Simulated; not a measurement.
ZrSeS under changes of volume

One of the cells (25.311 Å³/atom); the others are scaled copies at fixed shape and fractional positions:

```
Zr Se S
1.0
     3.75002    0.00000    0.00000
    -1.87501    3.24762    0.00000
     0.00000    0.00000    6.23482
Zr Se S
1 1 1
Direct
  0.00000 0.00000 0.01251
  0.66667 0.33333 0.75338
  0.33333 0.66667 0.23411
```

The cell comes from a database or a generator and needn't be the stable form of this composition.

```yaml
Program: an electronic-structure code
Functional: LDA
Potentials_or_basis: built-in PAW
Cutoff: "420 eV (not typed: the program's choice for these potentials)"
k_mesh: 8 × 8 × 5
Occupations: fermi-dirac, width 0.05 eV
Spin: no spin polarisation
```

```tsv
volume (Å³/atom)	energy over the lowest point (meV/atom)	pressure (GPa)	gap on the mesh (eV)	largest force (eV/Å)
23.792	0.00	0.8	0.53	0.468
24.298	0.64	-1.1	0.56	0.210
24.804	7.00	-2.9	0.59	0.116
25.311	18.49	-4.4	0.61	0.332
25.817	34.58	-5.8	0.63	0.533
26.323	54.80	-7.0	0.65	0.720
26.829	?	?	?	?
```

Question: What does the run at 26.829 Å³/atom give?

Answer: Energy over the lowest point 78.73 meV/atom; pressure -8.1 GPa; gap on the mesh 0.67 eV; largest force 0.894 eV/Å.

Worked out: A Birch-Murnaghan fit of order 3 (a polynomial in V^(-2/3)) to the other rows has its minimum at 23.99 Å³/atom with B0 = V·E''(V) = 91 GPa and B' = 4.1 at fixed shape and positions, which overstates the stiffness. It gives 78.74 meV/atom at 26.829 Å³/atom, against the run's 78.73, and -dE/dV = -8.1 GPa, against -8.1. A straight line through the other rows of the gap, of slope 1.17 eV per unit of ln V, extrapolates to 0.68 eV, against the run's 0.67.

Energies are extrapolated to zero smearing.

Caveats: odd divisions of the mesh miss points on the zone boundary, where band edges often lie, so the gap on the mesh can be too wide; the PAW data sets come from PBE, with cores solved anew for the run's functional, which leaves a small shift of forces and pressure.

A mesh can miss the band edges. Spin-orbit coupling on Se, Zr is left out.

Run times: 7 timed runs behind this (LDA single point; inputs of 3 atoms) needed 3.2 to 5.1 s of wall time each (median 3.7 s), on one thread of Intel Xeon at 2.3 GHz. Launch command: `dft run input.yaml --threads 1 --pin off --max-ram 3584MiB --backend cpu --events-out ev --progress --plain --runs-dir out`. The hosts were shared with other jobs. The program was a development build.
